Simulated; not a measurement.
TaAl₃ single point

Input file of the program:

```yaml
crystal:
  lattice:
    - [0.0, 3.871479, 0.0]
    - [3.871479, 0.0, 0.0]
    - [1.935739, 1.935739, -4.30376]
  atoms:
    - { symbol: Ta, position: [0.5, 0.5, 0.0] }
    - { symbol: Al, position: [0.0, 0.0, 0.0] }
    - { symbol: Al, position: [0.75, 0.25, 0.5] }
    - { symbol: Al, position: [0.25, 0.75, 0.5] }
  symmetry: { tolerance: 0.0003 }
kpoints:
  mp_grid: { grid: [10, 10, 10], shift: [0, 0, 0] }
  band_path:
    path:
      - [0.0, 0.0, 0.0]
      - [0.5, 0.5, 0.5]
      - [0.5, 0.5, 0.25]
      - [0.0, 0.5, 0.0]
      - [0.0, 0.0, 0.0]
      - [0.0, 0.0, -0.5]
      - [0.0, 0.39884957, -0.30057522]
      - [0.0, 0.60115043, 0.30057522]
      - [0.0, 0.0, 0.0]
      - [0.5, 0.5, 0.5]
      - [0.39884957, 0.60115043, 0.5]
    npoints: 6
magnetization:
  spin_polarized: false
scf:
  occupations: { method: fermi_dirac }
  lower_state_search: "off"
  max_iter: 200
hamiltonian:
  pseudopotentials: { kind: paw }
  xc: pbe
basis:
  ecutwfc: 420
  fft_grid_basis: typed
output:
  forces: true
  stress: true
  eigenvalues: true
  bader: true
  populations: true
  elf: true
  write_potential: true
  volumetric_format: npy
  dos:
    e_range: [-12, 8]
    de: 0.05
    projected: { site_lists: { Al: [Al], Ta: [Ta] } }
checkpoint:
  read: saved_state
```

The run starts from an earlier solution of this cell. 

Parts of the output:

```
Pseudopotentials: kind: paw
Pseudopotential: Ta, paw, valence charge 13, recommended cutoff 420 eV (normal), Ta.paw
Pseudopotential: Al, paw, valence charge 3, recommended cutoff 420 eV (normal), Al.paw
Functional definition: PBE
  exchange = pbe_x(kappa = kappa, mu = beta*pi^2/3)
  correlation = pbe_c(beta = beta)
Crystal: 4 atoms, lattice volume = 64.506 Å³
Basis set: ecut = 420 eV, 1299 PW (Γ), exchange–correlation on 54×54×72 points (8 copies of the dense FFT grid, shifted against one another)
Bands: 15, of which v1, the nominal top of the filled ones, is band 11 counted from 1 (10 counted from 0)
Symmetry: 16 space group operations
Space group: I4/mmm (ITA 139), of the structure as read, at distance tolerance 1.2e-3 Å
k-points: 102 of 1000
Initial density: read from a saved state, or passed on in memory by an earlier SCF of this step, an earlier step, the calling program or the single point that the run made first
Functional: x = pbe(κ = 0.804, μ = 0.2195), c = pbe(β = 0.0667)
SCF iter   1: F=—  Δρ=9.50e-4  dr2=2.09e-4
SCF iter   2: F=—  Δρ=5.29e-4  dr2=6.62e-5
SCF iter   3: F=—  Δρ=6.06e-5  dr2=2.95e-6
SCF iter   4: F=—  Δρ=2.34e-5  dr2=1.53e-7
SCF iter   5: F=-11546.0278 eV  Δρ=2.26e-6  dr2=2.49e-9
Free energy (F): -11546.0278 eV
Harris-Foulkes:  -11546.0278 eV  (|F-HF|=1.62e-10)
Internal energy: -11546.0031 eV  (E = F + TS)
E sigma→0 (E₀):  -11546.0155 eV
Entropy (-TS):   -0.0247 eV (-6.171 meV/atom)
Fermi energy:    11.5248 eV
--- Per-component energies (eV) ---
  E_band       = -143.5488
  E_kinetic    = 437.2252
  E_local      = -972.2794  (includes V_loc(G=0)·N_el)
  E_nonlocal   = 45.9633
  E_hartree    = 381.5215
  E_xc         = -338.8717
  E_vxc        = -292.5295  (∫ρ·V_xc dr)
  E_paw        = -9799.4673  (= ΣΔE_a)
  E_vpaw       = -124.9723  (= ΣTr[D̂ρ^β])
  E_aug_tail   = 0.0002  (compensation charges beyond the density's cutoff)
  E_ewald      = -1300.0949
  E_smearing   = -0.0247  (= −TS)
--- Stress (GPa, compression-positive) ---
       -1.3332       0.0000       0.0000
        0.0000      -1.3332       0.0000
        0.0000       0.0000      -1.5614
  P = ⅓ Tr σ = -1.4093 GPa (-14.093 kbar)
--- Löwdin populations: 4 sites ---
  site symbol       q [e]
     0     Ta     12.9143
     1     Al      2.9341
     2     Al      3.0009
     3     Al      3.0009
  spilling = 0.0068 (of n_electrons = 22.0000)
--- Bader charges: 4 sites ---
  site symbol  charge [e]  shift [e]
     0     Ta     -0.8803     0.0072
     1     Al      0.3253     0.0072
     2     Al      0.2775     0.0000
     3     Al      0.2775     0.0000
```

Origin: a database entry at a rescaled volume.

Cost: the run behind this (4 atoms in its input) took 99 s (wall time) on one thread (processor not recorded). The program was a development build.
